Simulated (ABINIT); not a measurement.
Input of an ABINIT 10.8.3 (patched build) run:

The input run.abi:

```
ndtset 2

pp_dirpath "./"
pseudos "Se.LDA_PW-JTH.xml, Ge.LDA_PW-JTH.xml"

acell 7.5055258742 7.5055258742 7.5055258742
rprim
     0.0000000000     0.7071067812     0.7071067812
     0.7071067812     0.0000000000     0.7071067812
     0.7071067812     0.7071067812     0.0000000000
ntypat 2
znucl 34 32
natom 2
typat 1 2
xred
     0.5000000000     0.5000000000     0.5000000000
     0.0000000000     0.0000000000     0.0000000000

ecut 22.0
pawecutdg 44.0

ixc 7

occopt 3
tsmear 0.00183747

nstep 100

iomode 3
prtwf 0
prteig 0
prtebands 0
enunit 1
prtden1 1

kptopt1 1
ngkpt1 8 8 8
nshiftk1 1
shiftk1 0.0 0.0 0.0
nband1 14
tolvrs1 1.0e-9

iscf2 -2
getden2 1
nband2 20
nbdbuf2 4
tolwfr2 1.0e-11
kptopt2 -9
ndivsm2 5
prteig2 1
prtvol2 -3
kptbounds2
     0.0000000000     0.0000000000     0.0000000000
     0.5000000000     0.0000000000     0.5000000000
     0.5000000000     0.2500000000     0.7500000000
     0.3750000000     0.3750000000     0.7500000000
     0.0000000000     0.0000000000     0.0000000000
     0.5000000000     0.5000000000     0.5000000000
     0.6250000000     0.2500000000     0.6250000000
     0.5000000000     0.2500000000     0.7500000000
     0.5000000000     0.5000000000     0.5000000000
     0.3750000000     0.3750000000     0.7500000000
```

Potentials or basis: JTH PAW LDA v2.0.

The run is started by

```bash
$ abinit run.abi > log 2>&1
```

**Question.** Predict the pressure.

**Answer.** -3.7 GPa.

**Question.** Predict the band gap along the path.

**Answer.** 0.17 eV, direct.

Levels at the corners of the path, in eV from the valence-band top:
```
point  band 7  band 8  band 9  band 10  band 11  band 12  band 13  band 14
    Γ   -5.57   -2.23   -2.23    -2.23     4.09     4.09     4.09     6.10
    X   -7.38   -6.33   -4.09    -4.09     2.86     5.62     5.62     6.90
    W   -8.37   -5.43   -5.43    -0.87     1.12     5.54     5.54     7.27
    K   -8.44   -5.85   -3.55    -3.02     3.55     3.62     5.30     6.20
    Γ   -5.57   -2.23   -2.23    -2.23     4.09     4.09     4.09     6.10
    L   -9.51   -1.97   -1.97     0.00     0.17     0.65     0.65     9.41
    U   -8.44   -5.85   -3.55    -3.02     3.55     3.62     5.30     6.20
    W   -8.37   -5.43   -5.43    -0.87     1.12     5.54     5.54     7.27
    L   -9.51   -1.97   -1.97     0.00     0.17     0.65     0.65     9.41
    K   -8.44   -5.85   -3.55    -3.02     3.55     3.62     5.30     6.20
```

A run of the LDA band structure behind this (2 atoms in its input) took 51 s (wall time) on one thread of Intel Xeon Platinum 8488C (Sapphire Rapids). The host was shared, so the time is rough.
